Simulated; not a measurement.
# InCo3N under changes of volume

One of the cells (11.211 Å³/atom); the others are scaled copies at fixed shape and fractional positions:

```
In Co N
1.0
     3.82710    0.00000    0.00000
     0.00000    3.82710    0.00000
     0.00000    0.00000    3.82710
In Co N
1 3 1
Direct
  0.00000 0.00000 0.00000
  0.00000 0.50000 0.50000
  0.50000 0.00000 0.50000
  0.50000 0.50000 0.00000
  0.50000 0.50000 0.50000
```

The cell comes from a database or a generator and needn't be the stable form of this composition.

| Property | Result |
| --- | --- |
| Program | unnamed code |
| Functional | PBE |
| Potentials or basis | built-in PAW |
| Cutoff | 420 eV (not typed: the program's choice for these potentials) |
| k mesh | 7 × 7 × 7 |
| Occupations | fermi-dirac, width 0.05 eV |
| Spin | collinear spin, ferromagnetic start |
| Starting moments | [0.0, 2.0, 2.0, 2.0, 0.0] μB |

```tsv
volume (Å³/atom)	energy over the lowest point (meV/atom)	pressure (GPa)	moment (μB per cell)
10.538	46.51	18.6	2.58
10.762	24.42	12.9	2.65
10.987	?	?	?
11.211	2.01	3.4	2.80
11.435	0.00	-0.6	2.86
11.659	3.34	-4.2	2.92
11.884	11.51	-7.4	2.98
```

**Question.** What does the run at 10.987 Å³/atom give?

**Answer.** Energy over the lowest point 9.90 meV/atom; pressure 7.9 GPa; moment 2.72 μB per cell.

Worked out: A Birch-Murnaghan fit of order 3 (a polynomial in V^(-2/3)) to the other rows has its minimum at 11.40 Å³/atom with B0 = V·E''(V) = 196 GPa and B' = 4.8. It gives 9.84 meV/atom at 10.987 Å³/atom, against the run's 9.90, and -dE/dV = 7.9 GPa, against 7.9. A parabola through the other rows of the moment, of slope 0.315 μB per Å³/atom there, gives 2.73 μB, against the run's 2.72.

Energies are extrapolated to zero smearing.

Timing: 7 timed runs behind this (PBE single point; inputs of 5 atoms) took 4.4 to 4.7 s of wall time each (median 4.5 s), on 2 threads of Arm Neoverse V2. Launch command: `dft run input.yaml --threads 2 --pin off --max-ram 5120MiB --backend cpu --events-out ev --progress --plain --runs-dir out`. The hosts were shared with other jobs. The program was a development build.
